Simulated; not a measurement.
Crystal: NbRu.

```
CELL_PARAMETERS angstrom
3.00000 0.00000 0.00000
0.00000 3.00000 0.00000
0.00000 0.00000 3.38000
ATOMIC_POSITIONS crystal
Ru 0.50000 0.50000 0.50000
Nb 0.00000 0.00000 0.00000
```

Program: an electronic-structure code. Alike in all runs: task band structure; potentials or basis built-in PAW; cell as given; smearing fermi-dirac 0.05 eV.

**Question.** Order these runs on this cell by their pressure, lowest first.
A. level revPBE; spin off; k mesh 9 × 9 × 8; cutoff (eV) 420
B. level PBEsol; spin SOC, no magnetisation; k mesh 7 × 7 × 6; cutoff (eV) 420
C. level r2SCAN; spin off; k mesh 9 × 9 × 8; cutoff (eV) 500
D. level LDA; spin off; k mesh 9 × 9 × 8; cutoff (eV) 420
E. level PBE; spin SOC, no magnetisation; k mesh 7 × 7 × 6; cutoff (eV) 420

**Answer.** D (-0.4 GPa), B (4.7 GPa), C (9.8 GPa), E (13.1 GPa), A (15.6 GPa).

Caveats: the PAW data sets come from PBE, with cores solved anew for the run's functional, which leaves a small shift of forces and pressure (some runs); so large a pressure means that the cell lies far from this level's equilibrium, or that cutoff or potentials fall short (some runs).

Time and hardware: 5 timed runs behind this (inputs of 2 atoms) took 4.6 to 28 s of wall time each (median 9.9 s), on 2 threads of Intel Xeon at 2.5 GHz (Skylake/Cascade Lake). The hosts were shared with other jobs. The program was a development build.
